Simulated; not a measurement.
# RbCl: energies, forces and stress near the listed structure, part 2 of 2

A set of self-consistent runs on RbCl under moves of single atoms, further strains and shifts, swapped elements, other functionals, to map its energy surface near the listed cell.

DFT PBE, scalar-relativistic, plane waves, PAW.

### 8 Changed: symmetry.detect false, dispersion d3bjatm

input.yaml reads:

```yaml
crystal:
  lattice:
    - [3.93597051, 0.0, 0.0]
    - [0.0, 3.93597051, 0.0]
    - [0.0, 0.0, 3.93597051]
  atoms:
    - { symbol: Rb, position: [0.0, 0.0, 0.0] }
    - { symbol: Cl, position: [0.5225204939, 0.5263645268, 0.4841843327] }
  symmetry: { detect: false }
basis:
  ecutwfc: 420
kpoints:
  mp_grid: { grid: [6, 6, 6] }
hamiltonian:
  xc: pbe
  dispersion: d3bjatm
scf:
  occupations: { method: gaussian, width: 0.02 }
output:
  forces: true
  eigenvalues: true
  stress: true
```

The run is started by

```
$ dft run input.yaml --threads 1 --pin off --max-ram 1331MiB --backend cpu --events-out ev --progress --plain --runs-dir out
```

Output:

```text
Warning: RAYON_NUM_THREADS=1 ignored (pool sized by the plan → 1); use --threads N
Engine: dft, aarch64-unknown-linux-gnu
Pseudopotentials: kind: paw
Pseudopotential: Rb, paw, valence charge 9, recommended cutoff 420 eV (normal), Rb.paw
Pseudopotential: Cl, paw, valence charge 7, recommended cutoff 420 eV (normal), Cl.paw
Functional definition: PBE
  parameter kappa = 0.804
  parameter beta = 0.06672455060314922
  exchange = pbe_x(kappa = kappa, mu = beta*pi^2/3)
  correlation = pbe_c(beta = beta)
Crystal: 2 atoms, lattice volume = 60.976 Å³
Basis set: ecut = 420 eV, 1213 PW (Γ), exchange–correlation on 54×54×54 points (8 copies of the dense FFT grid, shifted against one another)
Bands: 12, of which v1, the nominal top of the filled ones, is band 8 counted from 1 (7 counted from 0)
Symmetry: 1 space group operations
k-points: 112 of 216 (time reversal used)
Non-local potential: Rb, projectors of the file, l = 0: 3, l = 1: 2, l = 2: 2
Non-local potential: Cl, projectors of the file, l = 0: 2, l = 1: 2, l = 2: 2
PAW form: soft (Blöchl's): semilocal exchange-correlation on the pseudo side does not see the compensation charge
PAW one-centre angular grid: Rb, 110 points (default); XC on 64 Gauss nodes
PAW one-centre angular grid: Cl, 110 points (default); XC on 64 Gauss nodes
Initial density: superposition of atomic densities (neutral atoms: chi_scale 0, normalization atom), corrected by the library's trained network
Initial wavefunctions: pseudopotential atomic-orbital guess
Functional: x = pbe(κ = 0.804, μ = 0.2195149727645171), c = pbe(β = 0.06672455060314922)
SCF iter   1: F=—  HF=-4351.038466 eV  |F-HF|=—  |Δ(HF+E_count)|=         —  Δρ=3.65e-4  dr2=9.99e-5  ethr=1.77e-3  ⟨swp⟩=8.8  Hψ=9933  notcnv=0
preconditioner: auto → none  [insulator: Δε(μ)=4.976 eV  Ē_g=13.949 eV  σ=0.020 eV  W_gap=1.00  n_scr=6 (ndim 8)  ℏωp=17.8 eV  f_vac=0.000  D(μ)=0.00/eV (n_scr^D=0)  ε∞_Penn≈2.6]
SCF iter   2: F=—  HF=-4351.038835 eV  |F-HF|=—  |Δ(HF+E_count)|=   3.69e-4  Δρ=1.31e-4  dr2=7.03e-6  ethr=6.24e-7  ⟨swp⟩=3.6  Hψ=4283  notcnv=0
SCF iter   3: F=—  HF=-4351.038848 eV  |F-HF|=—  |Δ(HF+E_count)|=   1.29e-5  Δρ=6.57e-5  dr2=1.51e-6  ethr=4.40e-8  ⟨swp⟩=2.8  Hψ=2128  notcnv=0
SCF iter   4: F=—  HF=-4351.038856 eV  |F-HF|=—  |Δ(HF+E_count)|=   8.05e-6  Δρ=1.86e-5  dr2=1.77e-7  ethr=9.46e-9  ⟨swp⟩=2.0  Hψ=2128  notcnv=0
iter 5 did not close the SCF: its close was put off for the readings that it lacked (scf_convergence_deferred on its scf_iter line)
SCF iter   5: F=-4351.038856 eV  HF=-4351.038856 eV  |F-HF|=1.15e-8  |Δ(HF+E_count)|=   6.31e-7  Δρ=3.85e-6  dr2=7.91e-9  ethr=1.11e-9  ⟨swp⟩=2.0  Hψ=2128  notcnv=0
SCF iter   6: F=-4351.038856 eV  HF=-4351.038856 eV  |F-HF|=2.25e-10  |Δ(HF+E_count)|=   1.42e-8  Δρ=1.43e-6  dr2=6.87e-10  ethr=4.94e-11  ⟨swp⟩=2.0  Hψ=4826  notcnv=0
SCF 1 converged in 6 iterations: F = -4351.038856 eV  dr2 = 6.87e-10
SCF converged after 6 iterations
Free energy (F): -4351.038856 eV
Harris-Foulkes:  -4351.038856 eV  (|F-HF|=2.25e-10)
Internal energy: -4351.038856 eV  (E = F + TS)
E sigma→0 (E₀):  -4351.038856 eV
Fermi energy:    5.100189 eV
--- Per-component energies (eV) ---
  E_band       = -87.101064
  E_kinetic    = 355.075611
  E_local      = -714.932680  (includes V_loc(G=0)·N_el)
  E_nonlocal   = 201.572094
  E_hartree    = 182.844018
  E_xc         = -239.017846
  E_vxc        = -260.637984  (∫ρ·V_xc dr)
  E_paw        = -3277.322859  (= ΣΔE_a)
  E_vpaw       = -33.866517  (= ΣTr[D̂ρ^β])
  E_aug_tail   = 0.000089  (compensation charges beyond the density's cutoff)
  E_ewald      = -858.842153
  E_disp       = -0.415130  (pairwise vdW)
  E_smearing   = -0.000000  (= −TS)
  E_closure    = 0.000000  (closes the sum)
  Σ components = -4351.038856   (vs F -4351.038856, Δ=0.00e0)
--- Forces (eV/Å), atoms counted from 1 ---
  atom   1  Rb     0.08377557     0.09713617    -0.05962215
  atom   2  Cl    -0.08377576    -0.09713673     0.05962282
  max |Σ_I F_I| component: 6.67e-7 eV/Å
--- Stress (GPa, compression-positive) ---
        0.085338       0.120726      -0.073921
        0.120726       0.076790      -0.085798
       -0.073921      -0.085799       0.097443
  P = ⅓ Tr σ = 0.0865 GPa (0.865 kbar)
--- Band table (eV; the first three rows and the last of 112) ---
  k-point 0: bands = ["-21.9215", "-9.7759", "-5.8366", "-5.8361", "-5.8353", "2.5150", "2.5186", "2.5267", "7.5903", "8.8767", "8.8929", "13.5677"]
  k-point 1: bands = ["-21.9126", "-9.7811", "-5.8975", "-5.8191", "-5.8171", "2.0925", "2.4924", "2.4987", "8.2363", "9.1035", "9.4658", "13.4090"]
  k-point 2: bands = ["-21.8946", "-9.7951", "-5.9998", "-5.7854", "-5.7846", "1.4031", "2.4434", "2.4453", "9.6284", "9.6844", "10.6522", "13.0042"]
  k-point 111: bands = ["-21.8222", "-9.4683", "-6.1640", "-6.1606", "-6.1598", "1.4066", "1.4096", "1.4186", "11.8992", "12.0312", "12.1557", "12.5006"]
```

Wall time 7.6 s (1 thread of an Arm CPU, shared host); peak memory 0.37 GiB.

```tsv
run	ending	energy change	pressure (GPa)	gap (eV)	force (eV/Å)	cycles	time
step 7	converged	0	1.1	4.98	0.14	6	7.6 s
variant	converged	-207.6 meV/atom (offset of the dispersion model)	0.1	4.98	0.14	6	7.6 s
```

Changing the use of symmetry and dispersion term moves the energy by -207.6 meV/atom, and the pressure goes from 1.1 to 0.1 GPa. The dispersion term adds attraction between atoms and pulls the pressure down.

### 9 Another functional, on a distorted cell: r2SCAN

Against the listed cell: strain xx, yy, zz, yz, xz, xy = -2.9, -2.9, -2.9, +0.0, +0.0, +0.0 %.

input.yaml reads:

```yaml
crystal:
  lattice:
    - [3.8199380994, 0.0, 0.0]
    - [0.0, 3.8199380994, 0.0]
    - [0.0, 0.0, 3.8199380994]
  atoms:
    - { symbol: Rb, position: [0.0, 0.0, 0.0] }
    - { symbol: Cl, position: [0.5, 0.5, 0.5] }
basis:
  ecutwfc: 500
kpoints:
  mp_grid: { grid: [6, 6, 6] }
hamiltonian:
  xc: r2scan
scf:
  occupations: { method: gaussian, width: 0.02 }
output:
  forces: true
  stress: true
  eigenvalues: true
```

The run is started by

```
$ dft run input.yaml --threads 1 --pin off --max-ram 1331MiB --backend cpu --events-out ev --progress --plain --runs-dir out
```

Output, shortened:

```text
Warning: RAYON_NUM_THREADS=1 ignored (pool sized by the plan → 1); use --threads N
[...]
Pseudopotentials: kind: paw
Pseudopotential: Rb, paw, valence charge 9, recommended cutoff 500 eV (meta_gga), Rb.paw
Pseudopotential: Cl, paw, valence charge 7, recommended cutoff 500 eV (meta_gga), Cl.paw
Functional definition: r2SCAN
[...]
Crystal: 2 atoms, lattice volume = 55.740 Å³
Basis set: ecut = 500 eV, 1365 PW (Γ), exchange–correlation on 120×120×120 points (64 copies of the dense FFT grid, shifted against one another)
Bands: 12, of which v1, the nominal top of the filled ones, is band 8 counted from 1 (7 counted from 0)
Symmetry: 48 space group operations
Space group: Pm-3m (ITA 221), of the structure as read, at distance tolerance 3.8e-5 Å
k-points: 20 of 216
[...]
SCF iter   1: F=—  HF=-4365.871220 eV  |F-HF|=—  |Δ(HF+E_count)|=         —  Δρ=4.33e-3  dr2=4.87e-3  dr2_τ=2.35e-3  ethr=1.77e-3  ⟨swp⟩=9.2  Hψ=1801  notcnv=0
[...]
SCF iter   6: F=-4365.890290 eV  HF=-4365.890290 eV  |F-HF|=1.60e-10  |Δ(HF+E_count)|=   2.45e-8  Δρ=2.71e-6  dr2=2.53e-9  dr2_τ=1.11e-9  ethr=1.84e-10  ⟨swp⟩=3.3  Hψ=1094  notcnv=0
[...]
SCF converged after 6 iterations
Free energy (F): -4365.890290 eV
[...]
E sigma→0 (E₀):  -4365.890290 eV
Fermi energy:    6.105266 eV
[...]
--- Forces (eV/Å), atoms counted from 1 ---
  atom   1  Rb    -0.00000000     0.00000000     0.00000000
  atom   2  Cl     0.00000000     0.00000000    -0.00000000
[...]
--- Stress (GPa, compression-positive) ---
        2.240479       0.000000       0.000000
       -0.000000       2.240479       0.000000
        0.000000       0.000000       2.240479
  P = ⅓ Tr σ = 2.2405 GPa (22.405 kbar)
--- Band table (eV; the first three rows and the last of 20) ---
  k-point 0: bands = ["-22.2006", "-10.0861", "-5.5194", "-5.5194", "-5.5194", "2.9166", "2.9166", "2.9166", "9.2176", "9.6994", "9.6994", "15.0358"]
[...]
```

Run time: 2.6 s. Hardware: 1 thread of an Arm CPU, shared host; peak memory 0.39 GiB.

### 10 Summary of results

The summary covers parts 1 to 2.

```
step                                             case  energy (meV/atom)  pressure (GPa)  largest force (eV/Å)  gap on the mesh (eV)
   2  another functional, on a distorted cell: r2SCAN                n/a            -0.2                  0.00                  5.70
   5      one element swapped, cell strained: Cl → Br                n/a             0.8                  0.00                  4.09
   6             a distortion that keeps the symmetry               +0.0            -0.7                  0.00                  4.55
   7                          a single atom displaced               +5.5             1.1                  0.14                  4.98
   9  another functional, on a distorted cell: r2SCAN                n/a             2.2                  0.00                  6.22
```

Energies are counted from step 6, with the smearing taken to zero. Other atoms or functionals have another zero of energy (n/a). 

**Reading.** Among the distorted cells of the listed formula and level the largest force, 0.14 eV/Å, comes in step 7, shared by 2 atoms. Among the distorted cells of the listed formula and level the gap runs from 4.55 eV to 4.98 eV.

The gaps are Kohn-Sham values of a semilocal functional, not quasiparticle or optical gaps. Such gaps usually fall short of the measured ones.
